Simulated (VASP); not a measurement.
NiO2 under changes of volume

One of the cells (10.555 Å³/atom); the others are scaled copies at fixed shape and fractional positions:

```
CELL_PARAMETERS angstrom
2.45384 -1.41637 0.00000
2.45384 1.41637 0.00000
-1.61797 0.00000 4.55528
ATOMIC_POSITIONS crystal
Ni 0.00000 0.00000 0.00000
O 0.26200 0.26200 0.76900
O 0.73800 0.73800 0.23100
```

* Program: VASP 6.6.1
* Functional: PBEsol
* Potentials or basis: VASP PAW PBE potentials, release 64 (Ni, O)
* Cutoff: 520 eV
* k mesh: 11 × 11 × 6
* Occupations: fermi-dirac, width 0.05 eV
* Spin: collinear spin, ferromagnetic start
* Starting moments: [1.0, 0.0, 0.0] μB

| volume (Å³/atom) | energy over the lowest point (meV/atom) | pressure (GPa) | gap on the mesh (eV) | largest force (eV/Å) |
| --- | --- | --- | --- | --- |
| 9.727 | 0.00 | -6.7 | 0.70 | 1.433 |
| 9.934 | 10.76 | -10.5 | 0.68 | 1.656 |
| 10.141 | 26.20 | -13.8 | 0.66 | 1.859 |
| 10.555 | ? | ? | ? | ? |
| 10.762 | 95.31 | -21.9 | 0.62 | 2.370 |
| 10.969 | 124.50 | -24.0 | 0.60 | 2.511 |

Q: What does the run at 10.555 Å³/atom give?

A: Energy over the lowest point 68.94 meV/atom; pressure -19.6 GPa; gap on the mesh 0.63 eV; largest force 2.215 eV/Å.

Worked out: A Birch-Murnaghan fit of order 3 (a polynomial in V^(-2/3)) to the other rows has no minimum within the range. It gives 68.93 meV/atom at 10.555 Å³/atom, against the run's 68.94, and -dE/dV = -19.2 GPa, against -19.6. A straight line through the other rows of the gap, of slope -0.799 eV per unit of ln V, gives 0.63 eV, against the run's 0.63.

Energies are extrapolated to zero smearing.

Caveats: the PAW data sets were made with another functional, which shifts forces and pressure a little; an odd mesh through Γ misses points on the zone boundary, where band edges often lie.

Timing: 6 timed runs behind this (PBEsol equation of state; inputs of 3 atoms) took 98 s to 1.8 min of wall time each (median 1.7 min), on one MPI rank of Intel Xeon 6975P-C (Granite Rapids). Launch command: `mpirun -np 1 vasp_std > vasp.out`. The hosts were shared with other jobs, which can slow a run.
